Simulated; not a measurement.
The cell is COD entry 1538895, as deposited and not checked against the literature; nothing was relaxed.

An input for NaIn: DFT, PBEsol, all-electron LAPW, scalar-relativistic.

Command: `dft run input.yaml --threads 1 --pin off --max-ram 4096MiB --backend cpu --events-out ev --progress --plain --runs-dir out` The run took 70 s on 1 thread of Arm Neoverse V1 (shared host), peak memory 0.41 GiB.

```yaml
crystal:
  lattice:
    - [0.0, 3.666, 3.666]
    - [3.666, 0.0, 3.666]
    - [3.666, 3.666, 0.0]
  atoms:
    - { symbol: Na, position: [0.0, 0.0, 0.0] }
    - { symbol: Na, position: [0.25, 0.25, 0.25] }
    - { symbol: In, position: [0.5, 0.5, 0.5] }
    - { symbol: In, position: [0.75, 0.75, 0.75] }
kpoints:
  mp_grid: { grid: [9, 9, 9] }
  band_path:
    path:
      - [0.0, 0.0, 0.0]
      - [0.5, 0.0, 0.5]
      - [0.625, 0.25, 0.625]
      - [0.375, 0.375, 0.75]
      - [0.0, 0.0, 0.0]
      - [0.5, 0.5, 0.5]
      - [0.5, 0.25, 0.75]
      - [0.5, 0.0, 0.5]
    npoints: 14
scf:
  occupations: { method: fermi_dirac, width: 0.08 }
hamiltonian:
  xc: pbesol
  pseudopotentials: { kind: all_electron, lapw: { basis_error: 0.001 } }
output:
  forces: true
  stress: true
  eigenvalues: true
  fatbands: true
  populations: true
  dos: { projected: true, de: 0.2, e_range: [-14, 8] }
```

Set-up and iterations as logged by the program (the results part is left out, to be predicted):

```
Na: projections on atomic orbitals take those of the free atom 1s2 2s2 2p6 3s1, of charge +0.00 (hamiltonian.pseudopotentials.projection_atoms)
In: projections on atomic orbitals take those of the free atom 1s2 2s2 2p6 3s2 3p6 3d10 4s2 4p6 4d10 5s2 5p1, of charge +0.00 (hamiltonian.pseudopotentials.projection_atoms)
LAPW: plane waves up to 7.063 Å⁻¹, error target 1.0e-3 eV per atom; small_component_spin mean_spin; Na in spheres of 1.587 Å, 9 of its electrons in bands, Dirac shells []; In in spheres of 1.587 Å, 21 of its electrons in bands, Dirac shells []
Engine: dft
Pseudopotentials: kind: all_electron
Pseudopotential: Na, LAPW, valence charge 9, Koelling and Harmon's equation, gaussian nucleus
Pseudopotential: In, LAPW, valence charge 21, Koelling and Harmon's equation, gaussian nucleus
Functional definition: PBEsol
  exchange = pbesol_x
  correlation = pbesol_c
Crystal: 4 atoms, lattice volume = 98.539 Å³
Basis set: ecut = 190.06324047530825 eV, 561 PW (Γ), exchange–correlation at level 2
Bands: 36, of which v1, the nominal top of the filled ones, is band 30 counted from 1 (29 counted from 0)
Symmetry: 48 space group operations
Space group: Fd-3m (ITA 227), of the structure as read, at distance tolerance 4.6e-5 Å
k-points: 35 of 729
Non-local potential: Na, projectors of the file, none
Non-local potential: In, projectors of the file, none
Initial density: superposition of atomic densities (chi_scale 0.1, normalization cell, long waves kept (reshape's long-wave potential 0.00 eV rms))
Initial wavefunctions: plane waves of lowest kinetic energy (no species holds an atomic orbital)
Functional: x = pbesol(κ = 0.804, μ = 0.12345679012345678), c = pbesol(β = 0.046)
iter 1 solved again at ethr=3.36e-4 eV; its pass at ethr=1.00e-1 eV (dr2=2.01e-1 eV) is discarded
SCF iter   1: F=—  HF=-328766.976854 eV  |F-HF|=—  |Δ(HF+E_count)|=         —  Δρ=9.90e-3  dr2=2.02e-1  ethr=3.36e-4  ⟨swp⟩=2.8  Hψ=8157  notcnv=0
SCF iter   2: F=—  HF=-328766.882660 eV  |F-HF|=—  |Δ(HF+E_count)|=   9.42e-2  Δρ=7.59e-3  dr2=1.66e-1  ethr=3.36e-4  ⟨swp⟩=2.0  Hψ=3608  notcnv=0
SCF iter   3: F=—  HF=-328766.854372 eV  |F-HF|=—  |Δ(HF+E_count)|=   2.83e-2  Δρ=5.54e-3  dr2=9.67e-2  ethr=2.77e-4  ⟨swp⟩=2.0  Hψ=3603  notcnv=0
SCF iter   4: F=—  HF=-328766.830418 eV  |F-HF|=—  |Δ(HF+E_count)|=   2.40e-2  Δρ=2.21e-3  dr2=1.84e-2  ethr=1.61e-4  ⟨swp⟩=2.0  Hψ=3618  notcnv=0
iter 5 solved again at ethr=1.10e-6 eV; its pass at ethr=3.07e-5 eV (dr2=6.60e-4 eV) is discarded
SCF iter   5: F=—  HF=-328766.825573 eV  |F-HF|=—  |Δ(HF+E_count)|=         —  Δρ=5.83e-4  dr2=6.57e-4  ethr=1.10e-6  ⟨swp⟩=2.0  Hψ=6235  notcnv=0
the basis was enlarged: its passes take 50.7 KiB over the memory plan, 1 of 1 planned eigensolver slots
SCF iter   6: F=—  HF=-328766.824923 eV  |F-HF|=—  |Δ(HF+E_count)|=   6.50e-4  Δρ=3.33e-4  dr2=1.71e-4  ethr=1.09e-6  ⟨swp⟩=2.0  Hψ=3606  notcnv=0
SCF iter   7: F=—  HF=-328766.824843 eV  |F-HF|=—  |Δ(HF+E_count)|=   8.00e-5  Δρ=1.98e-4  dr2=5.14e-5  ethr=2.85e-7  ⟨swp⟩=2.0  Hψ=3606  notcnv=0
SCF iter   8: F=—  HF=-328766.824852 eV  |F-HF|=—  |Δ(HF+E_count)|=   9.36e-6  Δρ=2.38e-5  dr2=9.34e-7  ethr=8.57e-8  ⟨swp⟩=2.0  Hψ=3606  notcnv=0
SCF iter   9: F=—  HF=-328766.824852 eV  |F-HF|=—  |Δ(HF+E_count)|=   2.95e-7  Δρ=9.79e-6  dr2=1.28e-7  ethr=1.56e-9  ⟨swp⟩=2.0  Hψ=3606  notcnv=0
SCF iter  10: F=-328766.824852 eV  HF=-328766.824852 eV  |F-HF|=4.95e-9  |Δ(HF+E_count)|=   2.56e-8  Δρ=4.06e-6  dr2=2.54e-8  ethr=2.13e-10  ⟨swp⟩=2.0  Hψ=3606  notcnv=0
```

Question: What pressure will this run report?

Answer: -0.18 GPa (positive in compression).

Question: Is there a band gap?

Answer: none: bands cross the Fermi level, a metal.
